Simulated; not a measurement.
Space group P4/nmm:1 (No. 129). a = 4.361 Å, b = 4.361 Å, c = 7.110 Å, α = 90.00°, β = 90.00°, γ = 90.00°
```tsv
atom	site	symmetry	x	y	z
Na	2c	4mm	0.5000	0.0000	0.1738
Cu	2b	-4m2	0.0000	0.0000	0.5000
Te	2c	4mm	0.5000	0.0000	0.7220
```

Equation of state of this NaCuTe structure (not necessarily the ground state), with shape and atoms relaxed at each volume where symmetry leaves them free. Theory: DFT r2SCAN, scalar-relativistic, plane waves, PAW.

Settings: cutoff 500 eV, Γ-centred mesh 6×6×4 on the computed 6-atom cell, Gaussian smearing of 0.02 eV; no spin polarisation.

```json
{"V (Å³/atom)": "21.182", "E − E(largest V) (meV/atom)": "2.35", "P (GPa)": "2.69", "gap on mesh (eV)": "1.45"}
{"V (Å³/atom)": "21.858", "E − E(largest V) (meV/atom)": "-5.81", "P (GPa)": "1.22", "gap on mesh (eV)": "1.34"}
{"V (Å³/atom)": "22.534", "E − E(largest V) (meV/atom)": "-8.29", "P (GPa)": "-0.01", "gap on mesh (eV)": "1.23"}
{"V (Å³/atom)": "23.210", "E − E(largest V) (meV/atom)": "-6.06", "P (GPa)": "-1.02", "gap on mesh (eV)": "1.13"}
{"V (Å³/atom)": "23.886", "E − E(largest V) (meV/atom)": "0.00", "P (GPa)": "-1.83", "gap on mesh (eV)": "1.04"}
```

Problem. Fit a third-order Birch–Murnaghan equation to E(V).

Solution. V0 = 22.53 Å³/atom, B0 = 37 GPa, B0' = 5.5.

Spin-orbit coupling is left out, which matters for the bands of heavy elements.

Cost: 5 runs of about 9.3 core-minutes in all, on Arm Neoverse V2 (shared hosts).